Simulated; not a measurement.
Space group P4/nmm:1 (No. 129). a = 3.911 Å, b = 3.911 Å, c = 8.108 Å, α = 90.00°, β = 90.00°, γ = 90.00°
| atom | site | symmetry | x | y | z |
| --- | --- | --- | --- | --- | --- |
| Bi | 2c | 4mm | 0.5000 | 0.0000 | 0.3424 |
| Cl | 2c | 4mm | 0.0000 | 0.5000 | 0.1708 |
| O | 2b | -4m2 | 0.0000 | 0.0000 | 0.5000 |

Equation of state of this BiClO structure (not necessarily the ground state), with shape and atoms relaxed at each volume where symmetry leaves them free. These are results of an electronic-structure code, DFT PBE, scalar-relativistic, plane waves, PAW, not measurements.

Cutoff 420 eV; k points 6×6×4 on the computed 6-atom cell (Γ-centred); Gaussian smearing, width 0.02 eV; no spin polarisation.

```tsv
V (Å³/atom)	E − E(largest V) (meV/atom)	P (GPa)	gap on mesh (eV)
18.188	19.36	4.21	2.72
18.808	7.34	2.20	2.68
19.428	1.57	0.99	2.65
20.048	-0.75	0.38	2.66
20.668	-1.40	0.01	2.67
21.289	-1.24	-0.20	2.70
21.909	-0.79	-0.21	2.72
22.735	0.00	-0.24	2.74
```

Q: Fit a third-order Birch–Murnaghan equation to E(V).

A: V0 = 20.60 Å³/atom, B0 = 10 GPa, B0' = 27.3. B0' is unusual or poorly fixed by this range.

Spin-orbit coupling is left out, which matters for the bands of heavy elements. The cell holds layers, and where no dispersion correction was added their binding is poorly described.

Wall-clock times with 6 atoms in the input, where recorded: PBE cell relaxation, 15 s; PBE fixed-volume relaxation (7 runs), 35 to 45 s each. They ran on one thread of Arm Neoverse V2. The times give a sense of scale, and aren't a controlled comparison. The hosts were shared, so the times are rough. The program was a development build.
